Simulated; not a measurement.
# LaPb₃: computed DOS

```cif
data_structure
_symmetry_space_group_name_H-M 'Pm-3m'
_symmetry_Int_Tables_number 221
_cell_length_a 4.9060
_cell_length_b 4.9060
_cell_length_c 4.9060
_cell_angle_alpha 90.000
_cell_angle_beta 90.000
_cell_angle_gamma 90.000
_cell_volume 118.08
loop_
_atom_site_label
_atom_site_type_symbol
_atom_site_symmetry_multiplicity
_atom_site_Wyckoff_symbol
_atom_site_fract_x
_atom_site_fract_y
_atom_site_fract_z
_atom_site_occupancy
La1 La 1 a 0.00000 0.00000 0.00000 1
Pb1 Pb 3 c 0.00000 0.50000 0.50000 1
```

The runs use the primitive cell with vectors (4.906, 0.000, 0.000), (0.000, 4.906, 0.000), (0.000, 0.000, 4.906) Å, to which the k mesh refers.

The cell is COD entry 1538830, as deposited and not checked against the literature; nothing was relaxed.

No spin–orbit coupling, which matters for the heavy atoms here.

Computed with DFT, PBE, all-electron LAPW, scalar-relativistic.

The runs use a Γ-centred 7×7×7 k mesh, Fermi–Dirac smearing of 0.05 eV, basis error target 1 meV/atom, no spin polarisation.

(1) Where is the centre of the filled La 5d states between -14 eV and the top of the filled states?

(2) Tabulate the density of states.

Answers

(1) -2.76 eV from the Fermi level.

(2) States per eV and cell, averaged over 0.4 eV, from -9.8 to 2.4 eV, with energies (bin centres) from the Fermi level; empty bins are left out. The partial columns, the largest 4 alone, are projections on Löwdin-orthogonalised atomic shells (those that the program's projection atoms carry: the occupied ones and, for some elements, an empty d or f shell; other empty shells have no column), summed over atoms of an element. Weights on diffuse s and p shells depend on that basis and aren't pure angular character.
| E (eV) | total | La 4f | Pb 6p | La 5d | Pb 6s |
| --- | --- | --- | --- | --- | --- |
| -9.7 | 1.51 | 0.00 | 0.31 | 0.06 | 1.01 |
| -9.3 | 1.25 | 0.00 | 0.24 | 0.11 | 0.84 |
| -8.9 | 0.68 | 0.00 | 0.11 | 0.07 | 0.47 |
| -8.5 | 2.37 | 0.00 | 0.34 | 0.15 | 1.75 |
| -8.1 | 2.92 | 0.01 | 0.33 | 0.24 | 2.26 |
| -7.7 | 1.88 | 0.01 | 0.19 | 0.16 | 1.48 |
| -7.3 | 1.55 | 0.01 | 0.12 | 0.13 | 1.28 |
| -6.9 | 1.14 | 0.01 | 0.05 | 0.08 | 0.99 |
| -6.5 | 0.02 | 0.00 | 0.00 | 0.00 | 0.02 |
| -4.1 | 0.05 | 0.00 | 0.05 | 0.00 | 0.00 |
| -3.7 | 0.68 | 0.00 | 0.54 | 0.06 | 0.02 |
| -3.3 | 1.76 | 0.01 | 1.33 | 0.19 | 0.08 |
| -2.9 | 1.90 | 0.02 | 1.42 | 0.23 | 0.10 |
| -2.5 | 2.84 | 0.02 | 2.17 | 0.42 | 0.11 |
| -2.1 | 3.73 | 0.03 | 2.63 | 0.88 | 0.08 |
| -1.7 | 3.77 | 0.05 | 2.43 | 0.97 | 0.19 |
| -1.3 | 1.96 | 0.04 | 1.29 | 0.42 | 0.15 |
| -0.9 | 2.97 | 0.09 | 1.74 | 0.76 | 0.27 |
| -0.5 | 0.53 | 0.04 | 0.29 | 0.14 | 0.04 |
| -0.1 | 2.87 | 0.27 | 1.65 | 0.64 | 0.21 |
| 0.3 | 2.20 | 0.39 | 1.13 | 0.46 | 0.14 |
| 0.7 | 3.70 | 0.89 | 1.67 | 0.78 | 0.23 |
| 1.1 | 3.37 | 1.34 | 1.17 | 0.57 | 0.17 |
| 1.5 | 13.38 | 11.15 | 0.75 | 1.17 | 0.12 |
| 1.9 | 20.51 | 16.79 | 0.86 | 2.29 | 0.33 |
| 2.3 | 6.59 | 2.42 | 1.13 | 2.62 | 0.22 |

Time and hardware: the run behind this (4 atoms in its input) took 72 s of wall time on one thread (processor not recorded). The program was a development build.
